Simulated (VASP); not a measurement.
The system is SrCu2As2.

```xyz
5
Lattice="-2.0928 2.0928 5.4109 2.0928 -2.0928 5.4109 2.0928 2.0928 -5.4109" Properties=species:S:1:pos:R:3 pbc="T T T"
Sr    0.0000    0.0000    0.0000
As    0.0000    0.0000    4.0070
As    0.0000    0.0000    6.8149
Cu    0.0000    2.0928    2.7055
Cu    2.0928    0.0000    2.7055
```

The cell is a database's computed one.

```yaml
Program: VASP 6.6.1
Task: relaxation of cell and atoms
Functional: revPBE
Dispersion: D2
Potentials_or_basis: VASP PAW PBE potentials, release 64 (Sr_sv, As, Cu)
Cutoff: 600 eV
k_mesh: 7 × 7 × 7
Occupations: fermi-dirac, width 0.05 eV
Spin: no spin polarisation
```

At the start: pressure 0.4 GPa; volume 18.96 Å³/atom.

Question: How do energy, volume and symmetry change on relaxing?

Answer: Over 18 steps the energy falls by 17.0 meV/atom and the volume is 19.10 Å³/atom (+0.8 %); space group I4/mmm (No. 139, to 0.05 Å).

Step by step:
| step | energy change (eV) | largest force (eV/Å) | pressure (GPa) | volume (Å³) |
| --- | --- | --- | --- | --- |
| 1 | 0.0000 | 0.1428 | 0.39 | 94.79 |
| 2 | -0.0294 | 0.0798 | -0.14 | 95.42 |
| 3 | -0.0700 | 0.0904 | -1.34 | 96.93 |
| 4 | -0.0722 | 0.1166 | -1.46 | 97.27 |
| 5 | -0.0788 | 0.1816 | 0.92 | 94.74 |
| 6 | -0.0825 | 0.1534 | 0.01 | 95.67 |
| 7 | -0.0825 | 0.1526 | -0.02 | 95.71 |
| 8 | -0.0843 | 0.0602 | -0.13 | 95.64 |
| 9 | -0.0847 | 0.0081 | -0.05 | 95.59 |
| 10 | -0.0847 | 0.0009 | -0.05 | 95.60 |
| 11 | -0.0848 | 0.0010 | -0.25 | 95.49 |
| 12 | -0.0845 | 0.0105 | 0.33 | 95.16 |
| 13 | -0.0847 | 0.0057 | 0.15 | 95.34 |
| 14 | -0.0848 | 0.0043 | 0.17 | 95.39 |
| 15 | -0.0848 | 0.0029 | 0.16 | 95.44 |
| 16 | -0.0848 | 0.0019 | 0.07 | 95.46 |
| 17 | -0.0848 | 0.0026 | 0.05 | 95.47 |
| 18 | -0.0848 | 0.0006 | -0.04 | 95.50 |

Final structure:
```xyz
5
Lattice="-2.1723 2.1723 5.0599 2.1723 -2.1723 5.0599 2.1723 2.1723 -5.0599" Properties=species:S:1:pos:R:3 pbc="T T T"
Sr    0.0000    0.0000    0.0000
As    0.0000    0.0000    3.7343
As    0.0000    0.0000    6.3854
Cu    0.0000    2.1723    2.5299
Cu    2.1723    0.0000    2.5299
```

Caveat: atom-pairwise D2, TS and ULG terms overbind metals; the PAW data sets were made with another functional, which shifts forces and pressure a little; pairwise dispersion overbinds metals, which lowers pressure and volume.

Timing: the revPBE+D2 cell relaxation behind this (5 atoms in its input) needed 32 min of wall time on one MPI rank of Intel Xeon 6975P-C (Granite Rapids). The command was `mpirun -np 1 vasp_std > vasp.out`. The host was shared, so the time is rough.
